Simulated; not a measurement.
## CuPd: relaxation of cell and atoms with PBE0

The system is CuPd.

```
Pd Cu
1.0
     1.35458    0.78207    4.21895
    -1.35458    0.78207    4.21895
     0.00000   -1.56413    4.21895
Pd Cu
1 1
Direct
  0.50000 0.50000 0.50000
  0.00000 0.00000 0.00000
```

The cell comes from a database or a generator and needn't be the stable form of this composition.

- Program: an electronic-structure code
- Task: relaxation of cell and atoms
- Functional: PBE0
- Potentials or basis: built-in PAW
- Cutoff: 420 eV (not typed: the program's choice for these potentials)
- k mesh: 6 × 6 × 6
- Occupations: fermi-dirac, width 0.05 eV
- Spin: no spin polarisation

| Property | Result |
| --- | --- |
| Relaxed volume | 13.56 Å³/atom |
| Relaxed cell | a = 4.559 Å, b = 4.559 Å, c = 4.559 Å, α = 34.50°, β = 34.50°, γ = 34.50° |
| Space group after relaxing (to 0.05 Å) | R-3m (No. 166) |
| Energy gained by relaxing | 2.6 meV/atom |
| Ionic steps | 7 |
| Pressure after relaxing | 0.0 GPa |
| Band gap on the k mesh | none (metal or under the smearing width) |

The path:
| step | energy change (eV) | largest force (eV/Å) | volume (Å³) |
| --- | --- | --- | --- |
| 1 | 0.0000 | 0.0000 | 26.82 |
| 2 | -0.0041 | 0.0000 | 27.07 |
| 3 | -0.0045 | 0.0000 | 27.11 |
| 4 | -0.0045 | 0.0000 | 27.12 |
| 5 | -0.0052 | 0.0000 | 27.12 |
| 6 | -0.0052 | 0.0000 | 27.11 |
| 7 | -0.0052 | 0.0000 | 27.11 |

Final structure:
```
Pd Cu
1.0
     1.35175    0.78044    4.28318
    -1.35175    0.78044    4.28318
     0.00000   -1.56087    4.28318
Pd Cu
1 1
Direct
  0.50000 0.50000 0.50000
  0.00000 0.00000 0.00000
```

Levels at points of the mesh, in eV from the Fermi level:
```tsv
k point	band 17	band 18	band 19	band 20	band 21	band 22
(0.00, 0.00, 0.00)	-2.85	-1.35	-1.35	1.19	7.78	18.95
(0.00, 0.00, -0.50)	-2.58	0.33	2.39	4.27	8.82	11.18
(0.00, -0.50, -0.50)	-1.07	0.36	0.73	3.80	6.99	11.10
(-0.50, -0.50, -0.50)	-3.07	-3.07	-1.92	-1.92	14.87	17.48
```

Run time: 2.5 min on 1 × NVIDIA H100 80GB HBM3 with 2 threads of AMD EPYC 7R13 Processor (Zen 3), with other jobs on the host, peak memory 2.5 GiB.

Caveat: the k mesh is coarse (spacing up to 0.45 Å⁻¹), so the values aren't converged, least of all with exact exchange; the plane-wave basis is chosen anew once the cell has moved, so the energies of steps on either side of that aren't comparable; the pressure holds a Pulay correction of +0.3 GPa for the finite cutoff; the PAW data sets come from PBE, with cores solved anew for the run's functional, which leaves a small shift of forces and pressure.
